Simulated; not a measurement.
Density of states of Hf2Ni (I4/mcm, a = 6.348 Å, b = 6.348 Å, c = 5.142 Å, α = 90.00°, β = 90.00°, γ = 90.00°), in states per eV and primitive cell, averaged over bins of 0.5 eV. Theory: DFT PBEsol, scalar-relativistic, plane waves, PAW.

Plane waves to 420 eV, a k mesh through Γ of 10×10×10 on the computed 6-atom cell and Gaussian smearing (0.10 eV); no spin polarisation.

The cell is relaxed at this level. The states (both spins) are summed by tetrahedra on a 15×15×15 mesh at the self-consistent density. Energies are bin centres; the table starts no lower than −8 eV and ends at 6 eV, or lower where the solved bands end.

It is a metal at this level.

```tsv
E − E_F (eV)	total	Hf 5d	Ni 3d	Hf 6s	Ni 4s
-7.60	0.20	0.00	0.00	0.13	0.05
-7.10	0.39	0.01	0.00	0.25	0.11
-6.60	0.56	0.03	0.00	0.34	0.16
-6.10	0.78	0.07	0.01	0.41	0.24
-5.60	1.01	0.15	0.03	0.45	0.34
-5.10	1.07	0.24	0.04	0.43	0.31
-4.60	1.70	0.53	0.13	0.64	0.34
-4.10	3.26	1.26	0.73	0.85	0.33
-3.60	8.11	3.18	3.46	1.06	0.27
-3.10	5.90	1.35	4.11	0.22	0.14
-2.60	14.71	2.53	11.48	0.19	0.23
-2.10	9.34	1.56	7.02	0.30	0.22
-1.60	7.62	1.74	5.31	0.31	0.08
-1.10	3.26	1.93	0.85	0.27	0.06
-0.60	8.40	6.25	1.33	0.38	0.09
-0.10	6.99	5.10	0.97	0.31	0.17
0.40	6.23	4.54	0.66	0.25	0.12
0.90	6.19	4.29	0.94	0.23	0.14
1.40	4.44	3.17	0.65	0.16	0.10
1.90	3.41	2.68	0.40	0.14	0.02
2.40	3.34	2.89	0.31	0.04	0.02
2.90	3.56	3.08	0.23	0.09	0.03
3.40	3.62	3.11	0.22	0.12	0.03
3.90	3.25	2.79	0.15	0.12	0.03
4.40	4.09	3.54	0.14	0.14	0.05
4.90	4.62	3.97	0.14	0.19	0.05
```

The columns after the total are the main Löwdin projections on the occupied valence shells of the potentials; 2 others are left out. The rest of the total lies in those, in shells that are empty in the free atom, which aren't projected, and between the atoms.

Spin-orbit coupling is left out, which matters for the bands of heavy elements. Spin polarisation was left out, and a magnetic state may lie lower.

A ferromagnetic start lost its moments in a first run, so spin was left out; other magnetic orders weren't tried.

Run times: 3 timed runs behind this took 17 s to 5.6 min of wall time each, on one thread of Arm Neoverse V1 (where recorded). Of these: PBEsol single point, 5.6 min. Launch command of the longest: `dft run input.yaml --threads 1 --pin off --max-ram 2560MiB --backend cpu --events-out ev --progress --plain --runs-dir out`. Some hosts were shared, so the times are rough. The program was a development build.
